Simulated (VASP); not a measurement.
The system is FeI2.

```
CELL_PARAMETERS angstrom
4.04000 0.00000 0.00000
-2.02000 3.49874 0.00000
0.00000 0.00000 6.75000
ATOMIC_POSITIONS crystal
I 0.66667 0.33333 0.75000
I 0.33333 0.66667 0.25000
Fe 0.00000 0.00000 0.00000
```

* Program: VASP 6.6.1
* Task: relaxation of cell and atoms
* Functional: PBE
* Potentials or basis: VASP PAW PBE potentials, release 54 (I, Fe)
* Cutoff: 600 eV
* k mesh: 8 × 8 × 4
* Occupations: fermi-dirac, width 0.05 eV
* Spin: collinear spin, ferromagnetic start
* Starting moments: [0.0, 0.0, 3.0] μB

At the start: pressure -1.2 GPa; volume 31.80 Å³/atom.

Question: Where does the relaxation end?

Answer: Over 15 steps the energy falls by 28.7 meV/atom and the volume is 34.36 Å³/atom (+8.0 %); space group P-3m1 (No. 164, to 0.05 Å); moment 4.00 μB per cell.

The path:
| step | energy change (eV) | largest force (eV/Å) | pressure (GPa) | volume (Å³) |
| --- | --- | --- | --- | --- |
| 1 | 0.0000 | 0.5824 | -1.21 | 95.41 |
| 2 | -0.0324 | 0.2503 | 0.43 | 92.13 |
| 3 | -0.0326 | 0.2171 | 0.59 | 91.84 |
| 4 | -0.0421 | 0.1734 | 0.47 | 92.81 |
| 5 | -0.0599 | 0.0518 | 0.21 | 95.76 |
| 6 | -0.0547 | 0.1627 | -0.11 | 101.83 |
| 7 | -0.0636 | 0.0509 | 0.08 | 98.31 |
| 8 | -0.0750 | 0.0346 | -0.22 | 100.13 |
| 9 | -0.0797 | 0.1674 | -0.57 | 102.88 |
| 10 | -0.0840 | 0.0911 | -0.05 | 102.40 |
| 11 | -0.0841 | 0.0852 | 0.02 | 102.37 |
| 12 | -0.0852 | 0.0484 | 0.04 | 102.42 |
| 13 | -0.0857 | 0.0001 | 0.14 | 102.49 |
| 14 | -0.0860 | 0.0216 | -0.02 | 103.11 |
| 15 | -0.0860 | 0.0197 | -0.01 | 103.07 |

Final structure:
```
CELL_PARAMETERS angstrom
4.02532 0.00000 0.00000
-2.01266 3.48603 0.00000
0.00000 0.00000 7.34489
ATOMIC_POSITIONS crystal
I 0.66667 0.33333 0.78067
I 0.33333 0.66667 0.21933
Fe 0.00000 0.00000 0.00000
```

Caveat: this functional lacks dispersion, which binds the layers, so the pressure and a relaxed spacing across them are unreliable.

The PBE cell relaxation behind this (3 atoms in its input) needed 18 min of wall time on one MPI rank of Intel Xeon Platinum 8259CL (Skylake/Cascade Lake). Command: `mpirun -np 1 vasp_std > vasp.out`. The host was shared, so the time is rough.
